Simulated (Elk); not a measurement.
**N K-edge absorption of ErN**

```yaml
crystal:
  lattice:
    - [0.00000, 2.42405, 2.42405]
    - [2.42405, 0.00000, 2.42405]
    - [2.42405, 2.42405, 0.00000]
  atoms:
    - { symbol: Er, position: [0.00000, 0.00000, 0.00000] }
    - { symbol: N, position: [0.50000, 0.50000, 0.50000] }
```

Atom numbers follow the list: Er1, N2.

The cell is COD entry 1527646, as deposited and not checked against the literature; nothing was relaxed.

Where the f shell is localised, expect the real compound to differ from this run without U.

Runs of this kind can end on a higher state of the open shell or of the magnetic order, so this needn't be the ground state of the method.

Spin–orbit coupling is left out, though it moves levels of the heavy atoms by tenths of an eV or more.

Theory: Elk 11.2.3 with local patches, DFT, PBE, all-electron APW+lo, Dirac cores, scalar-relativistic bands.

Sampling and basis: a Γ-centred 12×12×12 k mesh, Fermi–Dirac smearing of 0.272 eV, R·Kmax = 8 on the mean sphere radius, lmax = 10, spin-polarised from start moments Er1 up, ending with a cell moment of 2.88 μB; no run of a second program bears this one out, and levels, gaps and moments can depend on Elk's basis and start.

The N 1s shell is put among the bands by a local orbital, and Im ε is summed over dipole transitions between independent particles: no core hole and no many-body shifts, Lorentzian width 0.27 eV, then smoothed by a Gaussian of σ = 0.45 eV. The mean is that of the xx, yy and zz components. Energies count from the threshold (the core level to the lowest empty state), 375 eV on the Kohn–Sham scale; measured edges lie higher. Heights depend on the basis, and the smearing of the occupations adds weight just under the threshold. Peak positions grow less certain, by 1 to 2 eV, past some 12 eV over an onset, and fine ripples come from the finite k mesh.

Intensity scaled to 100 at the maximum of the mean:

```csv
E − threshold (eV),mean
-1.4,5
-0.6,12
0.2,23
1.0,20
1.8,16
2.6,21
3.4,29
4.2,38
5.0,48
5.8,66
6.5,79
7.3,66
8.1,53
8.9,48
9.7,54
10.5,82
11.3,100
12.1,81
12.9,63
13.7,39
14.5,25
15.3,24
16.1,29
16.9,35
17.7,26
```

(1) List the distinct peaks of the mean spectrum (prominence of 5 units or more within this range), on the full energy grid.

Results:

(1) 0.5 eV (23), 6.5 eV (79), 11.1 eV (100), 17.0 eV (35).

The Elk run behind this (2 atoms in its input) took 13 min of wall time on one thread (processor not recorded).
